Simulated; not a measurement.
KMnF₃ (Pm-3m)

Level of theory: PBE+U, U_eff = 4.0 eV (Dudarev form) on Mn d, fully localised double counting, collinear spin, scalar-relativistic, 420 eV, PAW set soft_2, 5×5×5 mesh, Gaussian smearing of 0.05 eV; plane-wave PAW code unnamed.

```yaml
crystal:
  lattice:
    - [4.18690, 0.00000, 0.00000]
    - [0.00000, 4.18690, 0.00000]
    - [0.00000, 0.00000, 4.18690]
  atoms:
    - { symbol: K, position: [0.50000, 0.50000, 0.50000] }
    - { symbol: Mn, position: [0.00000, 0.00000, 0.00000] }
    - { symbol: F, position: [0.50000, 0.00000, 0.00000] }
    - { symbol: F, position: [0.00000, 0.50000, 0.00000] }
    - { symbol: F, position: [0.00000, 0.00000, 0.50000] }
```

The structure is that of a measured cell (COD), unrelaxed.

Cell and atoms stay fixed. Atoms count from 1 in the text and from 0 in parts of the program's output.

Two runs on this cell converged from different starts. The ends of their outputs, energies left out (λ are the eigenvalues of a shell's occupation matrix):

Run A:

```
Magnetization: 5.0000 μB (25.0000 up, 20.0000 down)
Absolute magnetization: 5.0041 μB (∫|ρ↑−ρ↓|, with the PAW one-centre terms)
Per-site moments (μB) at R_I (Å): [(0.00072, 1.22124), (4.21600, 0.86355), (0.05534, 0.86355), (0.05534, 0.86355), (0.05534, 0.86355)]
Fermi energy:    7.327827 eV
--- Forces (eV/Å), atoms counted from 1 ---
  atom   1  K      0.00000000     0.00000000     0.00000000
  atom   2  Mn     0.00000000     0.00000000     0.00000000
  atom   3  F      0.00000000     0.00000000     0.00000000
  atom   4  F      0.00000000     0.00000000     0.00000000
  atom   5  F      0.00000000     0.00000000     0.00000000
--- Stress (GPa, compression-positive) ---
        4.459570       0.000000       0.000000
        0.000000       4.459570       0.000000
        0.000000       0.000000       4.459570
  P = ⅓ Tr σ = 4.4596 GPa (44.596 kbar)
--- Löwdin populations: 5 sites ---
  site symbol       q [e]    m [muB]
     0      K      8.1778     0.0024
     1     Mn     13.5692     4.7785
     2      F      7.6975     0.0661
     3      F      7.6975     0.0661
     4      F      7.6975     0.0661
--- Occupation matrices: 1 shell (run DFT+U table (all-electron-ortho-atomic); ε = 1.12e-4) ---
  Mn1 d_3D up     Tr n = 4.9870  λ = 0.995 0.995 0.999 0.999 0.999
  Mn1 d_3D dn     Tr n = 0.2189  λ = 0.026 0.026 0.026 0.071 0.071
```

Run B:

```
Magnetization: 1.0000 μB (23.0000 up, 22.0000 down)
Absolute magnetization: 2.4269 μB (∫|ρ↑−ρ↓|, with the PAW one-centre terms)
Per-site moments (μB) at R_I (Å): [(0.00002, 1.22124), (0.85849, 0.86355), (0.00240, 0.86355), (0.02361, 0.86355), (0.02735, 0.86355)]
Fermi energy:    7.695762 eV
--- Forces (eV/Å), atoms counted from 1 ---
  atom   1  K      0.00000000     0.00000000     0.00000000
  atom   2  Mn     0.00000000     0.00000000     0.00000000
  atom   3  F      0.00000000     0.00000000     0.00000000
  atom   4  F      0.00000000     0.00000000     0.00000000
  atom   5  F      0.00000000     0.00000000     0.00000000
--- Stress (GPa, compression-positive) ---
        0.244647       0.095135       0.000000
        0.095116       3.383561       0.000000
        0.000000       0.000000       2.833772
  P = ⅓ Tr σ = 2.1540 GPa (21.540 kbar)
--- Löwdin populations: 5 sites ---
  site symbol       q [e]    m [muB]
     0      K      8.1750     0.0001
     1     Mn     13.6424     0.9278
     2      F      7.6678     0.0017
     3      F      7.6807     0.0316
     4      F      7.6806     0.0344
--- Occupation matrices: 1 shell (run DFT+U table (all-electron-ortho-atomic); ε = 9.91e-3) ---
  Mn1 d_3D up     Tr n = 3.1035  λ = 0.033 0.080 0.994 0.997 0.999
  Mn1 d_3D dn     Tr n = 2.1753  λ = 0.031 0.068 0.082 0.996 0.999
```

**Question.** Which run lies higher in energy, by how much, and why?

**Answer.** Run B, by 522.1 meV/atom. Run B has 5 filled d spin orbitals, 1 more of one spin than of the other, a gap of 2.59 eV and a whole-number cell moment of 1 μB, as a collinear insulator must have; run A has 5 d electrons in filled orbitals, 5 of them unpaired, the high-spin filling, a gap of 2.88 eV and a whole-number cell moment of 5 μB, as a collinear insulator must have. Run B kept 4 symmetry operations, run A 48. On Mn2, N↑ − N↓ is 0.93 in size in run B against 4.77 in run A: with fewer parallel spins, run B lacks part of the exchange energy behind Hund's first rule. With J = 0 the Hubbard energy is (U/2) Σ λ(1 − λ), a penalty on fractional natural occupations. The sums Σ λ(1 − λ) over the cell's shells are 0.22 for run A and 0.29 for run B, which at U/2 = 2.00 eV give 0.44 and 0.58 eV per cell. Of the difference of 2.61 eV per cell, the Hubbard term gives 0.14 eV and all other terms 2.47 eV, so the Hubbard term itself makes little of it, though U shapes both states. The other terms are taken on each state's own density, so they aren't the result of a run without U.

With one Mn ion in the cell, Mn moments can't oppose each other.

In the lower state the fixed cell carries a pressure of 4.5 GPa (the cell is smaller than this level of theory would relax to); relaxing would change energies and could change the order of close states.

Run B started from: random orbitals: pairs of harmonics, lower spin (3+2 electrons), moments Mn2 1.00 μB, occupations held for 12 iterations. Run A started from atoms, default search, moments Mn2 5.00 μB. At this level the cell was started in 7 ways. Run A holds the lowest state found for this cell, which doesn't make it the ground state. U wasn't fitted or computed for this material, so the results show what this U gives and needn't match the real solid. Gaps are Kohn–Sham gaps over the k-mesh alone and may be smaller between its points.

Time and hardware: 11 timed runs behind this (inputs of 5 atoms) took 2.9 to 83 s of wall time each (median 4.2 s), on 4 threads of Arm Neoverse N1. Launch command: `dft run input.yaml --threads 4 --pin off --max-ram 6144MiB --backend cpu --events-out ev --progress --plain --runs-dir out`. The hosts were shared, and the program was a development build.
